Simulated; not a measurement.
Runs of the program on MnI2. It takes space group P-3m1 (No. 164, trigonal). Conventional cell: a = 4.160 Å, b = 4.160 Å, c = 6.820 Å, α = 90.00°, β = 90.00°, γ = 120.00°. Around I (site symmetry 3m) lie 3 Mn at 2.95 Å. Mn (site symmetry -3m) is surrounded by 6 I at 2.95 Å.

| spin | fixed moment (μB) | pressure (GPa) | moment (μB) | largest force (eV/Å) |
| --- | --- | --- | --- | --- |
| collinear, ferromagnetic start | 1.0 | -4.3 | 1.00 | 1.06 |
| collinear, ferromagnetic start | 2.0 | -5.0 | 2.00 | 1.15 |
| collinear, ferromagnetic start | 5.0 | -0.5 | 5.00 | 0.38 |
| collinear, ferromagnetic start | 3.0 | (a) | 3.00 | 0.98 |
| collinear, ferromagnetic start | 4.0 | -2.7 | 4.00 | 0.64 |
| collinear, ferromagnetic start | 8.0 | (b) | 8.00 | 1.40 |
| collinear, ferromagnetic start | 6.0 | 1.9 | 6.00 | 0.28 |
| collinear, program default start | 0.0 | (c) | 0.00 | 1.64 |

Alike in all rows: task single point; level PBE; potentials or basis built-in PAW; cell as given; k mesh 6 × 6 × 4; cutoff (eV) 420; smearing fermi-dirac 0.05 eV.

Task: Fill in the values left out.

Result: (a) -4.5; (b) 7.7; (c) -7.3.

Caveats: the cell's inner coordinates are idealised or old, which leaves forces on the atoms; this functional lacks dispersion, which binds the layers, so the pressure and a relaxed spacing across them are unreliable; the total moment is fixed, so each spin has its own Fermi level; the thresholds are loose for stress.

Cost: 8 timed runs behind this (PBE single point; inputs of 3 atoms) took 4.4 to 11 s of wall time each (median 8.7 s), on 2 threads of Arm Neoverse V1. Launch command: `dft run input.yaml --threads 2 --pin off --max-ram 5632MiB --backend cpu --events-out ev --progress --plain --runs-dir out`. The hosts were shared, and the program was a development build.
